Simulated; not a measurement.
Random displacements in ZnSe

These are results of DFT r2SCAN, scalar-relativistic, plane waves, PAW, not measurements. The runs took a 500 eV cutoff, a Γ-centred 6×6×6 mesh and Gaussian smearing (0.05 eV). No spin polarisation. Energies are free energies at this smearing, counted from the undisturbed cell; pressure is positive in compression.

Zero of the scan (relaxed at this level):

```
Zn Se
1.0
     5.66589    0.00000    0.00000
     0.00000   -5.66589    0.00000
     0.00000    0.00000   -5.66589
Zn Se
4 4
Cartesian
  0.0000 0.0000 0.0000
  2.8329 -2.8329 0.0000
  2.8329 0.0000 -2.8329
  0.0000 -2.8329 -2.8329
  4.2494 -4.2494 -4.2494
  1.4165 -1.4165 -4.2494
  1.4165 -4.2494 -1.4165
  4.2494 -1.4165 -1.4165
```

The atoms are displaced (Å, in the unstrained cell):

```csv
atom,ux,uy,uz
Zn1,-0.201,0.108,0.015
Zn2,0.181,-0.057,-0.022
Zn3,-0.089,-0.038,0.019
Zn4,0.139,-0.302,-0.022
Se5,-0.010,0.147,-0.234
Se6,0.192,0.183,0.010
Se7,-0.074,0.080,0.382
Se8,-0.137,-0.121,-0.148
```

Strain (Voigt, engineering shear): (-0.0124, 0.0086, -0.0042, 0.0057, -0.0005, 0.0034).

(1) What are the energy change, the stress and the forces?

## Answers

(1) ΔE = 290.0 meV/atom; stress (xx, yy, zz, yz, xz, xy; compression positive) (5.72, 3.99, 4.95, -1.64, 2.79, -1.09) GPa; gap on the mesh 1.55 eV.
```
atom Fx (eV/Å) Fy Fz
 Zn1       0.57  -2.38  -0.53
 Zn2      -2.27   2.84  -1.23
 Zn3       0.73   1.59   1.31
 Zn4       0.02   1.22  -0.11
 Se5       1.23  -1.87   4.36
 Se6      -2.34  -1.83  -1.48
 Se7       0.43  -0.44  -2.37
 Se8       1.65   0.88   0.05
```

Cost: 1 run of about 2 core-minutes, on Intel Xeon 6975P-C (Granite Rapids) (shared hosts).